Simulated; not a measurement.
## MnSe under changes of volume

One of the cells (23.656 Å³/atom); the others are scaled copies at fixed shape and fractional positions:

```
Se Mn
1.0
     0.00000    2.87067    2.87067
     2.87067    0.00000    2.87067
     2.87067    2.87067    0.00000
Se Mn
1 1
Direct
  0.75000 0.75000 0.75000
  0.00000 0.00000 0.00000
```

```yaml
Program: an electronic-structure code
Functional: PBEsol
Potentials_or_basis: built-in PAW
Cutoff: "420 eV (not typed: the program's choice for these potentials)"
k_mesh: 8 × 8 × 8
Occupations: fermi-dirac, width 0.1 eV
Spin: collinear spin, ferromagnetic start
Starting_moments: "[0.0, 4.0] μB"
Hubbard_terms: Mn d U = 5 eV
```

```csv
volume (Å³/atom),energy over the lowest point (meV/atom),pressure (GPa),gap on the mesh (eV)
22.237,?,?,?
22.710,124.32,12.8,0.63
23.183,89.36,10.9,0.66
23.656,59.94,9.1,0.64
24.130,35.53,7.5,0.63
24.603,15.69,6.0,0.61
25.076,0.00,4.7,0.59
```

Task: What does the run at 22.237 Å³/atom give?

Result: Energy over the lowest point 165.36 meV/atom; pressure 15.0 GPa; gap on the mesh 0.49 eV.

Worked out: A Birch-Murnaghan fit of order 3 (a polynomial in V^(-2/3)) to the other rows has no minimum within the range. It gives 165.43 meV/atom at 22.237 Å³/atom, against the run's 165.36, and -dE/dV = 15.0 GPa, against 15.0. A parabola through the other rows of the gap, of slope 1.15 eV per unit of ln V there, extrapolates to 0.62 eV, against the run's 0.49.

Energies are extrapolated to zero smearing.

Caveats: the magnetic or orbital state may not be the lowest; a cell with one magnetic atom can't hold antiferromagnetic order, which such compounds often take; the PAW data sets come from PBE, with cores solved anew for the run's functional, which leaves a small shift of forces and pressure.

A mesh can miss the band edges. Spin-orbit coupling on Se is left out.

Timing: 7 timed runs behind this (PBEsol+U single point; inputs of 2 atoms) took 3.7 to 5.2 s of wall time each (median 4 s), on one thread of Intel Xeon 6975P-C (Granite Rapids). Launch command: `dft run input.yaml --threads 1 --pin off --max-ram 2560MiB --backend cpu --events-out ev --progress --plain --runs-dir out`. The hosts were shared with other jobs. The program was a development build.
